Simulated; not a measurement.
## Si2Ni: the effect of functional

The system is Si2Ni.

```xyz
3
Lattice="0.0000 2.6849 2.6849 2.6849 0.0000 2.6849 2.6849 2.6849 0.0000" Properties=species:S:1:pos:R:3 pbc="T T T"
Ni    0.0000    0.0000    0.0000
Si    4.0273    4.0273    4.0273
Si    1.3424    1.3424    1.3424
```

The cell isn't the ideal one: volume scaled by 0.98.

Alike in all runs:

| Quantity | Value |
| --- | --- |
| Program | unnamed code |
| Task | single point |
| Potentials or basis | all-electron LAPW, scalar-relativistic |
| Basis error allowed | 0.002 eV/atom |
| k mesh | 9 × 9 × 9 |
| Occupations | fermi-dirac, width 0.05 eV |
| Spin | collinear spin, ferromagnetic start |
| Starting moments | [1.0, 0.0, 0.0] μB |

```tsv
functional	cutoff	pressure (GPa)
LDA	274 eV (chosen from the basis error)	-1.3
PBEsol	274 eV (chosen from the basis error)	2.3
r2SCAN	273 eV (chosen from the basis error)	?
```

Task: What does the run with functional r2SCAN give?

Result: Pressure 1.6 GPa.

Caveats: the starting moments weren't kept.

Wall times with 3 atoms in the input: LDA single point, 7.2 s; PBEsol single point, 8.6 s; r2SCAN single point, 14 s. They ran on 4 threads of AMD EPYC 7R43 (Zen 3). This isn't a like-for-like benchmark. The hosts were shared with other jobs. The program was a development build.
